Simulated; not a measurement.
A relaxation computed with an electronic-structure code, from input to last step.

```yaml
crystal:
  lattice:
    - [-1.6926896022, 1.6926896022, 2.8277817255]
    - [1.6926896022, -1.6926896022, 2.8277817255]
    - [1.6926896022, 1.6926896022, -2.8277817255]
  atoms:
    - { symbol: Pb, position: [0.0, 0.0, 0.0] }
basis:
  ecutwfc: 420
kpoints:
  mp_grid: { grid: [14, 14, 14] }
hamiltonian:
  xc: pbe
scf:
  occupations: { method: gaussian, width: 0.1 }
output:
  forces: true
  stress: true
  eigenvalues: true
relax:
  adjacent_minimum: "off"
  f_tol: 0.025
  max_steps: 70
  cell: { stress_tol: 0.12 }
```

```bash
dft run input.yaml --threads 2 --pin off --max-ram 5120MiB --backend cpu --events-out ev --progress --plain --runs-dir out
```

The calculation used DFT PBE, scalar-relativistic, plane waves, PAW.

Of 8 frames 7 are shown, positions in Å and forces in eV/Å; the SCF threshold varies from step to step. Steps run on the plane waves of an earlier cell, with a Pulay correction in the pressure. The basis is chosen afresh for the last frame, the zero of the energies, and at times for earlier ones too; energy and pressure step there, also at an unchanged geometry.

```xyz
1
Lattice="-1.6927 1.6927 2.8278 1.6927 -1.6927 2.8278 1.6927 1.6927 -2.8278" Properties=species:S:1:pos:R:3:forces:R:3 pbc="T T T" step=1 free_energy_over_end_meV_per_atom=35.61 pressure_GPa=-0.14
Pb    0.0000    0.0000    0.0000    0.0000    0.0000    0.0000
1
Lattice="-1.7092 1.7092 2.7678 1.7092 -1.7092 2.7678 1.7092 1.7092 -2.7678" Properties=species:S:1:pos:R:3:forces:R:3 pbc="T T T" step=2 free_energy_over_end_meV_per_atom=24.64 pressure_GPa=-0.26
Pb    0.0000    0.0000    0.0000    0.0000    0.0000    0.0000
1
Lattice="-1.7246 1.7246 2.7044 1.7246 -1.7246 2.7044 1.7246 1.7246 -2.7044" Properties=species:S:1:pos:R:3:forces:R:3 pbc="T T T" step=3 free_energy_over_end_meV_per_atom=14.14 pressure_GPa=-0.14
Pb    0.0000    0.0000    0.0000    0.0000    0.0000    0.0000
1
Lattice="-1.7617 1.7617 2.5670 1.7617 -1.7617 2.5670 1.7617 1.7617 -2.5670" Properties=species:S:1:pos:R:3:forces:R:3 pbc="T T T" step=4 free_energy_over_end_meV_per_atom=1.07 pressure_GPa=0.18
Pb    0.0000    0.0000    0.0000    0.0000    0.0000    0.0000
1
Lattice="-1.7731 1.7731 2.5449 1.7731 -1.7731 2.5449 1.7731 1.7731 -2.5449" Properties=species:S:1:pos:R:3:forces:R:3 pbc="T T T" step=5 free_energy_over_end_meV_per_atom=0.31 pressure_GPa=0.03
Pb    0.0000    0.0000    0.0000    0.0000    0.0000    0.0000
1
Lattice="-1.7848 1.7848 2.5093 1.7848 -1.7848 2.5093 1.7848 1.7848 -2.5093" Properties=species:S:1:pos:R:3:forces:R:3 pbc="T T T" step=6 free_energy_over_end_meV_per_atom=0.12 pressure_GPa=0.07
Pb    0.0000    0.0000    0.0000    0.0000    0.0000    0.0000
1
Lattice="-1.7820 1.7820 2.5216 1.7820 -1.7820 2.5216 1.7820 1.7820 -2.5216" Properties=species:S:1:pos:R:3:forces:R:3 pbc="T T T" step=8 free_energy_over_end_meV_per_atom=0.00 pressure_GPa=0.00
Pb    0.0000    0.0000    0.0000    0.0000    0.0000    0.0000
```

It took 11 s on 2 threads of AMD EPYC 9R14 (Zen 4), on a shared host, peak memory 0.46 GiB.

Spin–orbit coupling is left out, which can shift energies with elements as heavy as these.